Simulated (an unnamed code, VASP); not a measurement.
# SnS: VASP beside the unnamed code

```
Sn S
1.0
     0.00000    3.30811    3.30811
     3.30811    0.00000    3.30811
     3.30811    3.30811    0.00000
Sn S
1 1
Cartesian
  0.0000 0.0000 0.0000
  1.6541 1.6541 1.6541
```

Change from the starting cell: volume scaled by 1.04.

Alike in both runs: task single point; functional PBE; k mesh 7 × 7 × 7; occupations fermi-dirac, width 0.05 eV; no spin polarisation.

```csv
,VASP,unnamed code
version,VASP 6.6.1,unnamed code
potentials or method,"VASP PAW PBE potentials, release 64 (Sn_d, S)",unnamed-code PAW
plane-wave cutoff (eV),520,420
valence electrons in the cell,20,20
```

```csv
,VASP,unnamed code,unnamed code less VASP
gap on the k mesh at the Fermi level (eV),0.51,0.51,-0.001
least direct gap on the mesh (eV),0.88,0.88,-0.001
pressure (GPa),-1.4,-1.3,+0.03
```

With one functional, cell and mesh, what is left measures potentials, basis and numerics.

Caveats: spin-orbit coupling is left out, which moves the levels of the heavy elements; an odd mesh through Γ misses points on the zone boundary, where band edges often lie (VASP); odd divisions of the mesh miss points on the zone boundary, where band edges often lie, so the gap on the mesh can be too wide (unnamed code).

Cost of the runs:

|  | VASP | unnamed code |
| --- | --- | --- |
| wall time | not given | 2.2 s |
| run on | 1 core | 2 threads |
| processor | AMD EPYC 7R43 (Zen 3) | Arm Neoverse V1 |
| launch command | `mpirun -np 1 vasp_std > vasp.out` | `dft run input.yaml --threads 2 --pin off --max-ram 5120MiB --backend cpu --events-out ev --progress --plain --runs-dir out` |

Each time is that of a single run on a host shared with other jobs, which can slow it. A run may also have computed things that aren't shown. The unnamed code was a development build. These times show the scale of the cost.
